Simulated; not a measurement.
# AlNi3: the effect of functional

Crystal: AlNi3.

```
CELL_PARAMETERS angstrom
0.00000 2.80189 2.80189
2.80189 0.00000 2.80189
2.80189 2.80189 0.00000
ATOMIC_POSITIONS crystal
Ni 0.75000 0.75000 0.75000
Ni 0.00000 0.00000 0.00000
Ni 0.25000 0.25000 0.25000
Al 0.50000 0.50000 0.50000
```

The cell comes from a database or a generator and needn't be the stable form of this composition.

Alike in all runs:

```yaml
Program: an electronic-structure code
Task: band structure
Potentials_or_basis: all-electron LAPW, scalar-relativistic
Cutoff: 305 eV (chosen from the basis error)
Basis_error_allowed: 0.002 eV/atom
k_mesh: 8 × 8 × 8
Occupations: fermi-dirac, width 0.05 eV
Spin: collinear spin, ferromagnetic start
Starting_moments: "[1.0, 1.0, 1.0, 0.0] μB"
```

Task: One run gave: pressure 0.0 GPa. Which functional did it use?
A. PBEsol
B. r2SCAN
C. LDA

Result: B.

```tsv
functional	pressure (GPa)
PBEsol	-0.8
LDA	-7.4
r2SCAN	0.0
```

Caveats: the starting moments weren't kept.

Wall time of the runs with 4 atoms in the input: LDA band structure, 20 s; PBEsol band structure, 20 s; r2SCAN band structure, 36 s. They ran on 4 threads of Arm Neoverse V2. This isn't a like-for-like benchmark. The hosts were shared, so the times are rough. The program was a development build.
